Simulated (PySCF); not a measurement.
Cu: equation of state with PBEsol

Crystal: Cu.

```
CELL_PARAMETERS angstrom
0.00000 1.80750 1.80750
1.80750 0.00000 1.80750
1.80750 1.80750 0.00000
ATOMIC_POSITIONS crystal
Cu 0.00000 0.00000 0.00000
```

```json
{"Program": "PySCF 2.14.0", "Task": "equation of state", "Functional": "PBEsol", "Potentials or basis": "DZVP-MOLOPT-SR/GTH-PBE (potentials made for PBE)", "k mesh": "2 × 2 × 2", "Occupations": "fermi-dirac, width 0.05 eV", "Spin": "no spin polarisation", "Symmetry": "yes", "Density cutoff": "174 Ha", "Exponents discarded below (exp_to_discard)": "0.02 1/bohr^2", "Potentials": "Cu GTH-PBE-q11", "Coulomb method": "multigrid"}
```

```yaml
Equilibrium_volume: outside the volumes run
```

Energy against volume, from the lowest point:
```
volume (Å³/atom)  energy (meV/atom)
          11.102             200.42
          11.338             152.07
          11.574             110.56
          11.810              75.19
          12.047              45.33
          12.283              20.43
          12.519               0.00
```

It took 12 min on 4 threads of Intel(R) Xeon(R) Platinum 8259CL CPU @ 2.50GHz (Skylake/Cascade Lake), on a shared host.

Caveat: the k mesh is coarse (spacing up to 1.51 Å⁻¹), so the values aren't converged; the minimum lies near or beyond the end of the volumes run; the potentials were made for another functional, which shifts forces and pressure; the basis of atomic orbitals isn't converged, which shifts pressures, moduli and gaps.
